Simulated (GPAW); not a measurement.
BaO2:

```xyz
3
Lattice="-1.9008 1.9008 3.3893 1.9008 -1.9008 3.3893 1.9008 1.9008 -3.3893" Properties=species:S:1:pos:R:3 pbc="T T T"
Ba    0.0000    0.0000    0.0000
O     0.0000    0.0000    4.1302
O     0.0000    0.0000    2.6484
```

Base run:

| Item | Value |
| --- | --- |
| Program | GPAW 26.7.0 |
| Functional | PBEsol |
| Potentials or basis | PAW data sets generated in the run's folder for this functional |
| Cutoff | 800 eV |
| Basis | pw |
| k mesh | 7 × 7 × 7 |
| Occupations | fermi-dirac, width 0.05 eV |
| Spin | no spin polarisation |

Its results: band gap on the k mesh 2.10 eV, indirect (least direct gap 2.12 eV); pressure -0.5 GPa; largest force 0.224 eV/Å.

The run is repeated on the same cell with these changes: cutoff from 800 eV to 600 eV; k mesh from 7 × 7 × 7 to 8 × 8 × 8. What comes out?

Band gap on the k mesh 2.03 eV, direct; pressure -4.1 GPa; largest force 0.163 eV/Å.

Caveats: spin-orbit coupling is left out, which moves the levels of the heavy elements; the cutoff is short for stress and forces, so pressures can be off by a GPa or more (some runs).

A k mesh can miss the band edges.

Wall time of the runs with 3 atoms in the input: PBEsol band structure, 41 s on one thread of AMD EPYC 9R45 (Zen 5); PBEsol single point, 56 s on one thread of AMD EPYC 7R43 (Zen 3). Each time covers all that its run computed. The hosts were shared, so the times are rough.
